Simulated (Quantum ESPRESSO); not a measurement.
The system is TiSi.

```
Ti Si
1.0
     3.79895    0.00000    0.00000
     0.00000    1.80670    2.13948
     0.00000   -1.80670    2.13948
Ti Si
1 1
Cartesian
  0.0000 0.0000 0.1919
  1.8995 0.0000 2.3819
```

The cell comes from a database or a generator and needn't be the stable form of this composition.

* Program: Quantum ESPRESSO 7.5
* Task: phonons and electron-phonon coupling
* Functional: PBEsol
* Potentials or basis: GBRV 1.5 PBEsol
* Cutoff: 612 eV
* Density cutoff: 4898 eV
* k mesh: 4 × 6 × 6
* Occupations: methfessel-paxton, width 0.272 eV
* Spin: no spin polarisation
* Mixing beta: 0.5
* Most SCF iterations: 120
* SCF threshold: 4e-10 Ry
* q mesh: 2 × 3 × 3

The cell and the atoms were relaxed first, to 14.14 Å³/atom (a = 3.778 Å, b = 2.750 Å, c = 2.750 Å, α = 81.84°, β = 90.00°, γ = 90.00°), and the response was taken there. The relaxed cell has space group Cmmm (No. 65).

```yaml
crystal:
  lattice:
    - [3.77759, 0.00000, 0.00000]
    - [0.00000, 1.80109, 2.07776]
    - [0.00000, -1.80109, 2.07776]
  atoms:
    - { symbol: Ti, position: [0.00000, 0.05074, 0.05074] }
    - { symbol: Si, position: [0.50000, 0.55076, 0.55076] }
```

Levels for the coupling come from a 16 × 24 × 24 mesh; ten broadenings of the double delta from 0.07 to 0.68 eV; Tc from the McMillan formula in the Allen-Dynes form.

**Question.** How strong is the electron-phonon coupling, and what superconducting temperature follows?

**Answer.** Over broadenings from 0.27 to 0.54 eV, λ lies between 0.51 and 0.56 and ω_log near 257 K, which gives Tc from 3.3 to 4.7 K at μ* = 0.10 and from 2.0 to 3.1 K at μ* = 0.13.

Electron-phonon coupling by broadening of the double delta (levels on a 16 × 24 × 24 mesh):
| broadening (eV) | λ | N(E_F) (states/eV a spin and cell) | ω_log (K) | Tc, μ* 0.10 (K) | Tc, μ* 0.13 (K) |
| --- | --- | --- | --- | --- | --- |
| 0.07 | 0.60 | 0.645 | 268 | 6.1 | 4.3 |
| 0.14 | 0.53 | 0.591 | 264 | 4.0 | 2.5 |
| 0.20 | 0.51 | 0.574 | 262 | 3.3 | 2.0 |
| 0.27 | 0.51 | 0.576 | 261 | 3.3 | 2.0 |
| 0.34 | 0.52 | 0.587 | 259 | 3.6 | 2.3 |
| 0.41 | 0.53 | 0.601 | 257 | 4.0 | 2.6 |
| 0.48 | 0.55 | 0.618 | 255 | 4.3 | 2.9 |
| 0.54 | 0.56 | 0.634 | 254 | 4.7 | 3.1 |
| 0.61 | 0.57 | 0.649 | 254 | 4.9 | 3.3 |
| 0.68 | 0.58 | 0.663 | 253 | 5.2 | 3.5 |

Eliashberg function at a broadening of 0.27 eV:
| cm⁻¹ | α²F |
| --- | --- |
| 10 | 0.000 |
| 30 | 0.001 |
| 50 | 0.003 |
| 71 | 0.016 |
| 91 | 0.068 |
| 111 | 0.115 |
| 131 | 0.153 |
| 151 | 0.206 |
| 172 | 0.214 |
| 192 | 0.294 |
| 212 | 0.235 |
| 232 | 0.159 |
| 252 | 0.153 |
| 273 | 0.135 |
| 293 | 0.139 |
| 313 | 0.093 |
| 333 | 0.136 |
| 353 | 0.149 |
| 373 | 0.219 |
| 394 | 0.000 |

Coupling and linewidth of each mode at the computed q points (broadening 0.27 eV):
```
                   q                     cm⁻¹                 λ of the modes   linewidths (GHz)
  (0.00, 0.00, 0.33)  109 183 191 262 322 355  0.29 0.16 0.08 0.05 0.04 0.04  23 37 20 21 28 35
  (0.00, 0.33, 0.33)  195 214 227 283 362 386  0.02 0.13 0.06 0.13 0.03 0.02   4 39 22 70 23 17
 (0.00, 0.33, -0.33)  166 239 290 298 326 338  0.19 0.08 0.06 0.02 0.05 0.01  36 29 35 14 37 10
 (-0.50, 0.00, 0.00)  124 143 203 230 252 342  0.58 0.03 0.05 0.08 0.01 0.04    60 4 14 29 4 33
 (-0.50, 0.00, 0.33)  101 180 180 226 341 374  0.17 0.06 0.06 0.05 0.03 0.03  12 14 12 16 27 32
 (-0.50, 0.33, 0.33)  104 263 278 285 291 380  0.33 0.10 0.04 0.13 0.05 0.04  24 45 21 71 27 34
(-0.50, 0.33, -0.33)  147 166 235 262 364 366  0.23 0.15 0.07 0.09 0.04 0.04  33 29 27 39 40 32
```

The smallest broadenings aren't converged on these meshes, and μ* is assumed, not computed; spin fluctuations are left out.

Caveat: the k mesh is coarse (spacing up to 0.41 Å⁻¹), so the values aren't converged; the mesh is thin for the phonons of a metal; the cell relaxed to another space group than the one typed; λ from interpolated matrix elements is rough: modes that symmetry makes equal can differ by tens of percent.

Timing: the Quantum ESPRESSO run behind this (2 atoms in its input) took 39 min on one thread of Arm Neoverse V2. The host was shared with other jobs.
